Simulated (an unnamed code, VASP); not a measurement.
# Cross-check of TiO2 (Anatase) between VASP and the unnamed code, part 2 of 3

Aim: how closely do two programs agree when they are given the same cell, functional and k mesh? Of the first pair: The two relaxations start from unlike cells of this crystal (the structure described is the unnamed code's start), so only their ends are compared.

VASP 6.6.1 and the unnamed code.

So far: The structure; the unnamed code: relaxation of cell and atoms, PBEsol with D3(BJ).

**3. VASP: relaxation of cell and atoms, PBEsol with D3(BJ)**

Level of this step: PBEsol with D3(BJ), zero-moment start; plane waves and PAW (Ti_sv, O) (VASP).

Its own start cell and the same functional, mesh and smearing now go to VASP, with its own data sets.

Lines of VASP's logs that name or quote its potential files are left out.

The input, INCAR:

```
SYSTEM = TiO2
PREC = Accurate
ENCUT = 600
EDIFF = 1E-07
NELM = 200
ISMEAR = 0
SIGMA = 0.02
LREAL = .FALSE.
ALGO = Normal
GGA = PS
IVDW = 12
NBANDS = 33
ISPIN = 2
MAGMOM = 0 0 -0 -0 -0 -0
LASPH = .TRUE.
LMAXMIX = 4
LORBIT = 11
LWAVE = .FALSE.
LCHARG = .FALSE.
ISIF = 3
IBRION = 2
NSW = 80
EDIFFG = -0.005
GGA_COMPAT = .FALSE.
NELMIN = 4
KPAR = 2
```

The input, POSCAR:

```
TiO2
1.0
   -1.8822853754      1.8822853754      4.7233240394
    1.8822853754     -1.8822853754      4.7233240394
    1.8822853754      1.8822853754     -4.7233240394
Ti O
2 4
Direct
    0.0000000000      0.0000000000      0.0000000000
    0.7500000000      0.2500000000      0.5000000000
    0.2090276924      0.2090276924      0.0000000000
    0.9590276924      0.4590276924      0.5000000000
    0.5409723076      0.0409723076      0.5000000000
    0.7909723076      0.7909723076      0.0000000000
```

The input, KPOINTS:

```
Automatic mesh
0
Gamma
8 8 8
0 0 0
```

PAW data sets: Ti_sv and O (PBE family, release 64).

Started as:

```bash
$ mpirun -np 2 vasp_std
```

Numbers of over 12 decimals in the logs are rounded to 6 here.

Log:

```text
[banner, memory and clock lines left out]
running    2 mpi-ranks, on    1 nodes
 distrk:  each k-point on    1 cores,    2 groups
 distr:  one band on    1 cores,    1 groups

 POSCAR found type information on POSCAR TiO
 POSCAR found :  2 types and       6 ions
|                                                                             |
|               ----> ADVICE to this user running VASP <----                  |
|                                                                             |
|     You enforced a specific xc type in the INCAR file but a different       |
|     [... a line on the potential file left out ...]
|     I HOPE YOU KNOW WHAT YOU ARE DOING!                                     |
|                                                                             |

 LDA part: xc-table for (Slater+PW92), standard interpolation
 POSCAR, INCAR and KPOINTS ok, starting setup
 FFT: planning ... GRIDC
 FFT: planning ... GRID_SOFT
 FFT: planning ... GRID
 WAVECAR not read
 entering main loop
       N       E                     dE             d eps       ncg     rms          rms(c)
DAV:   1     0.696587262064E+03    0.69659E+03   -0.26259E+04  7788   0.188E+03
DAV:   2     0.348258823986E+02   -0.66176E+03   -0.61404E+03  8482   0.538E+02
DAV:   3    -0.669364246731E+02   -0.10176E+03   -0.99695E+02 10614   0.198E+02
DAV:   4    -0.721329544092E+02   -0.51965E+01   -0.51851E+01 11868   0.436E+01
DAV:   5    -0.723166180756E+02   -0.18366E+00   -0.18363E+00 10046   0.656E+00    0.337E+01
DAV:   6    -0.563387238768E+02    0.15978E+02   -0.72142E+01 10932   0.882E+01    0.108E+01
DAV:   7    -0.564223425111E+02   -0.83619E-01   -0.13442E+01 10264   0.305E+01    0.101E+01
DAV:   8    -0.561955844120E+02    0.22676E+00   -0.81107E-01 10762   0.972E+00    0.439E+00
DAV:   9    -0.562337956586E+02   -0.38211E-01   -0.38039E-01 11450   0.501E+00    0.165E+00
DAV:  10    -0.562157064160E+02    0.18089E-01   -0.10140E-01 10269   0.398E+00    0.536E-01
DAV:  11    -0.562140860375E+02    0.16204E-02   -0.86861E-03 10762   0.622E-01    0.133E-01
DAV:  12    -0.562140011354E+02    0.84902E-04   -0.50967E-04 10090   0.143E-01    0.544E-02
DAV:  13    -0.562139955177E+02    0.56177E-05   -0.22849E-04  9760   0.107E-01    0.287E-02
DAV:  14    -0.562139895935E+02    0.59242E-05   -0.49451E-05 11500   0.897E-02    0.140E-02
DAV:  15    -0.562139893018E+02    0.29174E-06   -0.48344E-06 10898   0.215E-02    0.561E-03
DAV:  16    -0.562139901988E+02   -0.89709E-06   -0.21711E-06 10917   0.162E-02    0.570E-03
DAV:  17    -0.562139898230E+02    0.37589E-06   -0.95433E-07 10687   0.125E-02    0.914E-04
DAV:  18    -0.562139898162E+02    0.67284E-08   -0.44350E-08  5802   0.190E-03
   1 F= -.57410451E+02 E0= -.57410451E+02  d E =-.574105E+02  mag=    -0.0000
 curvature:   0.00 expect dE= 0.000E+00 dE for cont linesearch  0.000E+00
 trial: gam= 0.00000 g(F)=  0.635E-06 g(S)=  0.264E-04 ort = 0.000E+00 (trialstep = 0.100E+01)
 search vector abs. value=  0.270E-04
 bond charge predicted
       N       E                     dE             d eps       ncg     rms          rms(c)
DAV:   1    -0.562151289163E+02   -0.11391E-02   -0.63604E-03  9796   0.780E-01    0.136E-01
DAV:   2    -0.562149616058E+02    0.16731E-03   -0.68681E-04  9871   0.229E-01    0.532E-02
DAV:   3    -0.562149258840E+02    0.35722E-04   -0.24319E-04  8673   0.881E-02    0.142E-02
DAV:   4    -0.562149257405E+02    0.14354E-06   -0.45439E-05 11361   0.358E-02    0.116E-02
DAV:   5    -0.562149267200E+02   -0.97954E-06   -0.30966E-06  9562   0.156E-02    0.578E-03
DAV:   6    -0.562149282746E+02   -0.15546E-05   -0.44650E-06 12732   0.731E-03    0.516E-03
DAV:   7    -0.562149283562E+02   -0.81604E-07   -0.46868E-07  8962   0.490E-03
   2 F= -.57410443E+02 E0= -.57410443E+02  d E =0.841992E-05  mag=    -0.0000
 trial-energy change:    0.000008  1 .order    0.000005   -0.000027    0.000038
 step:   0.3529(harm=  0.4168)  dis= 0.00003  next Energy=   -57.410456 (dE=-0.464E-05)
 bond charge predicted
       N       E                     dE             d eps       ncg     rms          rms(c)
DAV:   1    -0.562144126844E+02    0.51559E-03   -0.26660E-03  9754   0.504E-01    0.883E-02
DAV:   2    -0.562143403413E+02    0.72343E-04   -0.29296E-04  9935   0.149E-01    0.349E-02
DAV:   3    -0.562143250612E+02    0.15280E-04   -0.10166E-04  8579   0.570E-02    0.926E-03
DAV:   4    -0.562143255597E+02   -0.49855E-06   -0.19117E-05 11362   0.232E-02    0.743E-03
DAV:   5    -0.562143264620E+02   -0.90227E-06   -0.12896E-06  9386   0.102E-02    0.360E-03
DAV:   6    -0.562143278787E+02   -0.14167E-05   -0.18356E-06 12415   0.466E-03    0.324E-03
DAV:   7    -0.562143282594E+02   -0.38068E-06   -0.16828E-07  6356   0.308E-03    0.114E-03
DAV:   8    -0.562143283775E+02   -0.11817E-06   -0.54859E-08  4082   0.166E-03    0.234E-04
DAV:   9    -0.562143284056E+02   -0.28106E-07   -0.23204E-08  4047   0.105E-03
   3 F= -.57410456E+02 E0= -.57410456E+02  d E =-.440384E-05  mag=    -0.0000
 curvature:  -0.21 expect dE=-0.179E-07 dE for cont linesearch -0.341E-08
 trial: gam=-0.02154 g(F)=  0.353E-07 g(S)=  0.515E-07 ort = 0.669E-06 (trialstep = 0.871E+00)
 search vector abs. value=  0.706E-07
 reached required accuracy - stopping structural energy minimisation
```

From OUTCAR (step 3):

```text
ion  position               nearest neighbor table
   1  0.000  0.000  0.000-   5 1.92   4 1.92   5 1.92   4 1.92   3 1.97   6 1.97
   2  0.750  0.250  0.500-   6 1.92   3 1.92   6 1.92   3 1.92   4 1.97   5 1.97
   3  0.209  0.209  0.000-   2 1.92   2 1.92   1 1.97
   4  0.959  0.459  0.500-   1 1.92   1 1.92   2 1.97
   5  0.541  0.041  0.500-   1 1.92   1 1.92   2 1.97
   6  0.791  0.791  0.000-   2 1.92   2 1.92   1 1.97

  LATTYP: Found a body centered tetragonal cell.
 ALAT       =     3.7645707508
 C/A-ratio  =     2.5093559676

 Subroutine GETGRP returns: Found 16 space group operations
 (whereof  8 operations were pure point group operations)

The static configuration has the point symmetry D_2d.
 The point group associated with its full space group is D_4h.

 Found     59 irreducible k-points:

   k-points           NKPTS =     59   k-points in BZ     NKDIM =     59   number of bands    NBANDS=     33

   dimension x,y,z NGX =    48 NGY =   48 NGZ =   48
   dimension x,y,z NGXF=    96 NGYF=   96 NGZF=   96

   ENCUT  =  600.0 eV  44.10 Ry    6.64 a.u.  10.83 10.83 10.83*2*pi/ulx,y,z

   NELECT =      48.0000    total number of electrons

 k-points in reciprocal lattice and weights: Automatic mesh
   0.00000000  0.00000000  0.00000000       0.002
   0.12500000 -0.00000000  0.00000000       0.016
   0.25000000 -0.00000000  0.00000000       0.016
   0.37500000  0.00000000 -0.00000000       0.016
   0.50000000 -0.00000000  0.00000000       0.008
   0.12500000  0.12500000  0.00000000       0.016
   0.25000000  0.12500000  0.00000000       0.031
   0.37500000  0.12500000  0.00000000       0.031
   0.50000000  0.12500000  0.00000000       0.031
[...]
-0.37500000 -0.37500000  0.37500000       0.004
   0.50000000  0.50000000  0.50000000       0.002

 Edisp (eV)   -1.19551

 average (electrostatic) potential at core
       1 -76.6938       2 -76.6938       3 -70.1565       4 -70.1565       5 -70.1565
       6 -70.1565

 E-fermi :   3.6366

 spin component 1
 k-point     1 :       0.0000    0.0000    0.0000
  band No.  band energies     occupation
    ...
     20       2.6711      1.00000
     21       2.6854      1.00000
     22       2.6854      1.00000
     23       2.9420      1.00000
     24       2.9420      1.00000
     25       5.5170      0.00000
     26       6.3104      0.00000
     27       7.4468      0.00000
     28       7.4468      0.00000
     29       7.4918      0.00000
    ...

 k-point     2 :       0.1250   -0.0000    0.0000
  band No.  band energies     occupation
    ...
     20       2.3179      1.00000
     21       2.5471      1.00000
     22       2.6630      1.00000
     23       2.7487      1.00000
     24       2.9687      1.00000
     25       5.8929      0.00000
     26       6.3724      0.00000
     27       7.0631      0.00000
     28       7.2483      0.00000
     29       7.4064      0.00000
    ...

 k-point     3 :       0.2500   -0.0000    0.0000
  band No.  band energies     occupation
    ...
     20       1.7290      1.00000
     21       2.0261      1.00000
     22       2.6108      1.00000
     23       2.6605      1.00000
     24       2.9077      1.00000
     25       6.4244      0.00000
     26       6.7087      0.00000
     27       6.7986      0.00000
     28       7.0882      0.00000
     29       7.3394      0.00000
    ...

 k-point     4 :       0.3750    0.0000   -0.0000
  band No.  band energies     occupation
    ...
     20       1.4940      1.00000
     21       1.5783      1.00000
     22       2.4921      1.00000
     23       2.6154      1.00000
     24       2.8219      1.00000
     25       6.6104      0.00000
     26       6.9430      0.00000
     27       7.0585      0.00000
     28       7.1296      0.00000
     29       7.5189      0.00000
    ...

 k-point     5 :       0.5000   -0.0000    0.0000
  band No.  band energies     occupation
    ...
     20       1.3965      1.00000
     21       1.4241      1.00000
     22       2.4357      1.00000
     23       2.5999      1.00000
     24       2.7973      1.00000
     25       6.7062      0.00000
     26       7.0140      0.00000
     27       7.0593      0.00000
     28       7.1825      0.00000
     29       7.8069      0.00000
    ...

 k-point     6 :       0.1250    0.1250    0.0000
  band No.  band energies     occupation
    ...
     20       2.0713      1.00000
     21       2.2497      1.00000
     22       2.4917      1.00000
     23       2.7360      1.00000
     24       3.0828      1.00000
     25       6.1724      0.00000
     26       6.3841      0.00000
     27       6.9097      0.00000
     28       7.1967      0.00000
     29       7.2895      0.00000
    ...

 Edisp (eV)   -1.19613

  Total       0.00177     0.00177    -0.00037     0.00000    -0.00000     0.00000
  in kB       0.04234     0.04234    -0.00893     0.00000    -0.00000     0.00000
  external pressure =        0.03 kB  Pullay stress =        0.00 kB

  energy-cutoff  :      600.00
  volume of cell :       66.96
      direct lattice vectors                 reciprocal lattice vectors
    -1.882458396  1.882458396  4.723785024     0.000000000  0.265610120  0.105847323
     1.882458396 -1.882458396  4.723785024     0.265610120  0.000000000  0.105847323
     1.882458396  1.882458396 -4.723785024     0.265610120  0.265610120  0.000000000

 POSITION                                       TOTAL-FORCE (eV/Angst)
 -----------------------------------------------------------------------------------
      0.00000      0.00000      0.00000         0.000000      0.000000      0.000000
      0.00000      1.88246      2.36189         0.000000      0.000000      0.000000
      0.00000      0.00000      1.97483         0.000000     -0.000000     -0.000428
     -0.00000      1.88246      4.33673        -0.000000      0.000000     -0.000428
      0.00000      1.88246      0.38706        -0.000000      0.000000      0.000428
      0.00000      0.00000      7.47274         0.000000     -0.000000      0.000428
 -----------------------------------------------------------------------------------
    total drift:                                0.000000     -0.000000     -0.000000

  FREE ENERGIE OF THE ION-ELECTRON SYSTEM (eV)
  ---------------------------------------------------
  free  energy   TOTEN  =       -57.4104555679 eV

  energy  without entropy=      -57.4104555679  energy(sigma->0) =      -57.41045557

 reached required accuracy - stopping structural energy minimisation

 total charge
# of ion       s       p       d       tot
------------------------------------------
    1        2.233   6.318   1.787  10.337
    2        2.233   6.318   1.787  10.337
    3        1.565   3.497   0.000   5.062
    4        1.565   3.497   0.000   5.062
    5        1.565   3.497   0.000   5.062
    6        1.565   3.497   0.000   5.062
--------------------------------------------------
tot         10.724  26.624   3.574  40.921

 magnetization (x)
# of ion       s       p       d       tot
------------------------------------------
    1        0.000   0.000   0.000   0.000
    2        0.000   0.000   0.000   0.000
    3        0.000   0.000   0.000   0.000
    4        0.000   0.000   0.000   0.000
    5        0.000   0.000   0.000   0.000
    6        0.000   0.000   0.000   0.000
--------------------------------------------------
tot          0.000   0.000   0.000   0.000

[... 1 further part left out ...]
```

CONTCAR:

```
TiO2
   1.00000000000000
    -1.8824583963320420    1.8824583963320420    4.7237850239344716
     1.8824583963320420   -1.8824583963320420    4.7237850239344716
     1.8824583963320420    1.8824583963320420   -4.7237850239344716
  Ti              O
     2     4
Direct
     0.0000000000000000    0.0000000000000000    0.0000000000000000
     0.7500000000000000    0.2500000000000000    0.5000000000000000
     0.2090309630237660    0.2090309630237660    0.0000000000000000
     0.9590309630237660    0.4590309630237660    0.5000000000000000
     0.5409690369762340    0.0409690369762340    0.5000000000000000
     0.7909690369762340    0.7909690369762340    0.0000000000000000
```

This run allows spin, but its moments start at zero, where symmetry between the spins tends to hold them, although Ti can carry a moment. The gap is read on the k-mesh alone, so it is an upper bound where the band edges lie off the mesh. The PAW data sets were made with PBE, which is usual practice but a small mismatch for other functionals. The run keeps the 16 symmetry operations of its start, so it cannot find a distortion of lower symmetry.

**4. Comparison**

Known differences besides the potentials themselves: the cutoff is 420 eV in the unnamed code and 600 eV in VASP; the unnamed code makes its cores anew for this functional, VASP keeps those of its PBE data sets; the unnamed code adds a Pulay correction to the stress that steers its cell, VASP none. Total energies have different zeros and are not compared.

Both answers:

```csv
quantity,unnamed code,VASP,difference
volume (Å³),66.83,66.96,-0.19 %
"edge a after relaxation, in the typed setting (Å)",5.420,5.422,-0.04 %
```

**5. VASP: relaxation of cell and atoms, BLYP**

The relaxed volume is the usual yardstick between codes: in a stiff, nearly cubic crystal its relative difference is about their pressure difference at one cell divided by the bulk modulus.

Changes to INCAR since step 3:

```diff
@@ -9,7 +9,10 @@
 ALGO = Normal
-GGA = PS
-IVDW = 12
+GGA = B5
+ALDAX = 1
+AGGAX = 1
+AGGAC = 1
+ALDAC = 0
 NBANDS = 33
 ISPIN = 2
-MAGMOM = 0 0 -0 -0 -0 -0
+MAGMOM = -0 -0 0 0 0 0
 LASPH = .TRUE.
```

The input, POSCAR:

```
TiO2
1.0
   -1.9127048034      1.9127048034      4.9235111161
    1.9127048034     -1.9127048034      4.9235111161
    1.9127048034      1.9127048034     -4.9235111161
Ti O
2 4
Direct
    0.0000000000      0.0000000000      0.0000000000
    0.7500000000      0.2500000000      0.5000000000
    0.2055626247      0.2055626247      0.0000000000
    0.9555626247      0.4555626247      0.5000000000
    0.5444373753      0.0444373753      0.5000000000
    0.7944373753      0.7944373753      0.0000000000
```

KPOINTS is that of step 3.

Started as:

```bash
$ mpirun -np 2 vasp_std
```

Log:

```text
[banner, memory and clock lines left out]
running    2 mpi-ranks, on    1 nodes
[...]
[... a notice as in an earlier step ...]

 LDA part: xc-table for (Slater(with rela. corr.)+VWN5), standard interpolation
 POSCAR, INCAR and KPOINTS ok, starting setup
[...]
entering main loop
       N       E                     dE             d eps       ncg     rms          rms(c)
DAV:   1     0.696923120048E+03    0.69692E+03   -0.26349E+04  7788   0.184E+03
DAV:   2     0.388291745057E+02   -0.65809E+03   -0.61113E+03  8475   0.528E+02
DAV:   3    -0.658002468790E+02   -0.10463E+03   -0.10267E+03 10695   0.199E+02
DAV:   4    -0.708144949498E+02   -0.50142E+01   -0.50033E+01 11927   0.430E+01
[...]
DAV:  16    -0.517806405589E+02    0.69505E-05   -0.17293E-05 10775   0.382E-02    0.474E-03
DAV:  17    -0.517806406686E+02   -0.10976E-06   -0.19543E-06  9554   0.843E-03    0.101E-03
DAV:  18    -0.517806406748E+02   -0.61200E-08   -0.46849E-08  6098   0.248E-03
[...]
DAV:   4    -0.517806361542E+02    0.16597E-05   -0.19717E-05 11923   0.327E-02    0.932E-03
DAV:   5    -0.517806367607E+02   -0.60656E-06   -0.22960E-06  9953   0.118E-02    0.497E-03
DAV:   6    -0.517806374801E+02   -0.71944E-06   -0.19369E-06 13913   0.702E-03    0.319E-03
DAV:   7    -0.517806374565E+02    0.23628E-07   -0.22858E-07  7810   0.405E-03
   2 F= -.51780637E+02 E0= -.51780637E+02  d E =0.321824E-05  mag=     0.0000
 trial-energy change:    0.000003  1 .order   -0.000001   -0.000020    0.000018
 step:   0.3697(harm=  0.5241)  dis= 0.00009  next Energy=   -51.780644 (dE=-0.340E-05)
[...]
N       E                     dE             d eps       ncg     rms          rms(c)
DAV:   1    -0.517806756610E+02   -0.38181E-04   -0.17837E-03  8843   0.373E-01    0.509E-02
DAV:   2    -0.517806506650E+02    0.24996E-04   -0.12053E-04  9944   0.963E-02    0.220E-02
DAV:   3    -0.517806443324E+02    0.63326E-05   -0.47415E-05 10430   0.396E-02    0.901E-03
DAV:   4    -0.517806433466E+02    0.98581E-06   -0.78239E-06 11867   0.205E-02    0.585E-03
DAV:   5    -0.517806433851E+02   -0.38488E-07   -0.91084E-07  9816   0.748E-03
   3 F= -.51780643E+02 E0= -.51780643E+02  d E =-.271036E-05  mag=    -0.0000
[...]
reached required accuracy - stopping structural energy minimisation
```

From OUTCAR (step 5):

```text
  Total        0.0111348      0.0111348      0.0057886      0.0000000     -0.0000000      0.0000000
  in kB        0.2476493      0.2476493      0.1287446      0.0000000     -0.0000000      0.0000000
  external PRESSURE =       0.2080144 kB  Pullay stress =       0.0000000 kB

 POSITION                                       TOTAL-FORCE (eV/Angst)
 -----------------------------------------------------------------------------------
     -0.00000      0.00000      0.00000        -0.000000     -0.000000     -0.000000
     -0.00000      1.91266      2.46145        -0.000000     -0.000000     -0.000000
      0.00000      0.00000      2.02384        -0.000000      0.000000     -0.001674
      0.00000      1.91266      4.48530         0.000000     -0.000000     -0.001674
      0.00000      1.91266      0.43761         0.000000     -0.000000      0.001674
      0.00000      0.00000      7.82197        -0.000000      0.000000      0.001674
 -----------------------------------------------------------------------------------
    total drift:                                0.000000      0.000000     -0.000000

  FREE ENERGIE OF THE ION-ELECTRON SYSTEM (eV)
  ---------------------------------------------------
  free  energy   TOTEN  =       -51.7806433851 eV

  energy  without entropy=      -51.7806433851  energy(sigma->0) =      -51.78064339

 magnetization (x)
# of ion       s       p       d       tot
------------------------------------------
    1       -0.000   0.000   0.000   0.000
    2       -0.000   0.000   0.000   0.000
    3       -0.000   0.000   0.000   0.000
    4       -0.000   0.000   0.000   0.000
    5       -0.000   0.000   0.000   0.000
    6       -0.000   0.000   0.000   0.000
--------------------------------------------------
tot         -0.000   0.000   0.000   0.000

[... 2 parts as in an earlier step ...]

[... 2 further parts left out ...]
[key lines of the parts left out:]
E-fermi :   3.3197
```

(Continued in part 3 of 3.)

[Lines on the potential files, build, host, timing and source positions are cut from VASP's logs without a mark.]

[Logs are printed without paths, hosts, clocks, repeated set-up lines and the standing remarks that a program may print on its own settings, such as how far it seeks lower states.]

[Hosts, paths, dates, database ids (printed as entryN), source tags and the programs' standing remarks are cut or masked in the printed files.]

[VASP runs that did not converge can be left out without a line of their own.]
